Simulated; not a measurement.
The system is MoN2.

```
Mo N
1.0
     5.36471   -1.86900    0.00000
     5.36471    1.86900    0.00000
    -1.58576    0.00000    3.87321
Mo N
2 4
Cartesian
  6.1302 0.0000 1.1923
  3.0134 0.0000 2.6809
  4.9368 0.0000 3.2725
  4.2068 0.0000 0.6007
  8.0594 0.0000 2.1556
  1.0842 0.0000 1.7177
```

The cell comes from a database or a generator and needn't be the stable form of this composition.

Base run:

```yaml
Program: an electronic-structure code
Functional: PBEsol
Potentials_or_basis: built-in PAW
Cutoff: "420 eV (not typed: the program's choice for these potentials)"
k_mesh: 8 × 8 × 7
Occupations: fermi-dirac, width 0.05 eV
Spin: no spin polarisation
Hubbard_terms: Mo d U = 6 eV
```

Its results: band gap on the k mesh none (metal or under the smearing width); pressure -8.6 GPa; largest force 0.613 eV/Å.

Task: After a change of settings the same cell gave: band gap on the k mesh none (metal or under the smearing width); pressure -7.2 GPa; largest force 0.614 eV/Å. Which change was it?
A. hubbard terms from Mo d U = 6 eV to Mo d U = 2 eV
B. hubbard terms from Mo d U = 6 eV to none; hubbard projectors from ortho-atomic (the default) to none
C. hubbard terms from Mo d U = 6 eV to Mo d U = 8 eV

Result: C.

Caveats: U without spin polarisation on a metal has little footing; the PAW data sets come from PBE, with cores solved anew for the run's functional, which leaves a small shift of forces and pressure.

Run times: 8 timed runs behind this (inputs of 6 atoms) needed 38 to 46 s of wall time each (median 45 s), on 2 threads of Arm Neoverse V1. Launch command: `dft run input.yaml --threads 2 --pin off --max-ram 5632MiB --backend cpu --events-out ev --progress --plain --runs-dir out`. The hosts were shared with other jobs. The program was a development build.
